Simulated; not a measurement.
Relaxing Ga2Os

These are results of an electronic-structure code, DFT PBE, scalar-relativistic, plane waves, PAW, not measurements. Settings: 420 eV cutoff, 10×10×10 k-mesh, Gaussian smearing of 0.02 eV, no spin polarisation.

What was changed in Al2Ru: Al → Ga, Ru → Os on all its sites, cell and atoms relaxed.

Spin–orbit coupling is left out, which can shift energies with elements as heavy as these.

Command:

```bash
dft run input.yaml --threads 1 --pin off --max-ram 2560MiB --backend cpu --events-out ev --progress --plain --runs-dir out
```

Input:

```yaml
crystal:
  lattice:
    - [0.0, 4.0263163776, 4.4177033716]
    - [2.3690654923, 0.0, 4.4177033716]
    - [2.3690654923, 4.0263163776, 0.0]
  atoms:
    - { symbol: Ga, position: [0.0790116664, 0.4209883336, 0.0790116664] }
    - { symbol: Ga, position: [0.4209883336, 0.0790116664, 0.4209883336] }
    - { symbol: Ga, position: [0.1709883336, 0.8290116664, 0.1709883336] }
    - { symbol: Ga, position: [0.8290116664, 0.1709883336, 0.8290116664] }
    - { symbol: Os, position: [0.75, 0.75, 0.75] }
    - { symbol: Os, position: [0.5, 0.5, 0.5] }
basis:
  ecutwfc: 420
kpoints:
  mp_grid: { grid: [10, 10, 10] }
hamiltonian:
  xc: pbe
scf:
  occupations: { method: gaussian, width: 0.02 }
output:
  forces: true
  stress: true
  eigenvalues: true
relax:
  adjacent_minimum: "off"
  f_tol: 0.01
  max_steps: 60
  cell: { stress_tol: 0.1 }
```

F is the free energy. Steps run on the plane waves of an earlier cell, but the last one, and at times one on the way, on a freshly chosen basis, so a repeated geometry can differ a little in energy.

Steps:

```tsv
step	F − F(1) (eV)	largest force component (eV/Å)	V (Å³/atom)	P (GPa)
1	0.0000	0.314	14.046	6.66
2	-0.0946	0.086	14.778	-2.80
3	-0.1102	0.052	14.603	-0.70
4	-0.1131	0.006	14.555	0.03
5	-0.1131	0.008	14.558	-0.04
6	-0.1131	0.000	14.556	0.00
7	-0.1148	0.000	14.556	0.00
```

Relaxed structure:

```
CELL_PARAMETERS angstrom
0.00000 4.16894 4.38860
2.38682 0.00000 4.38860
2.38682 4.16894 0.00000
ATOMIC_POSITIONS crystal
Ga 0.08239 0.41761 0.08239
Ga 0.41761 0.08239 0.41761
Ga 0.16761 0.83239 0.16761
Ga 0.83239 0.16761 0.83239
Os 0.75000 0.75000 0.75000
Os 0.50000 0.50000 0.50000
```

It takes space group Fddd (No. 70, orthorhombic). The conventional cell has a = 4.774 Å, b = 8.338 Å, c = 8.777 Å, α = 90.00°, β = 90.00°, γ = 90.00°. Ga (site symmetry 2) has 5 Os at 2.59 to 2.77 Å and 5 Ga at 2.60 to 2.80 Å as nearest neighbours. Os (site symmetry 222) has 10 Ga at 2.59 to 2.77 Å as nearest neighbours.

The run converged. It took 8.4 min on 1 thread of Intel(R) Xeon(R) Platinum 8175M CPU @ 2.50GHz (Skylake/Cascade Lake) (shared host), peak memory 0.86 GiB.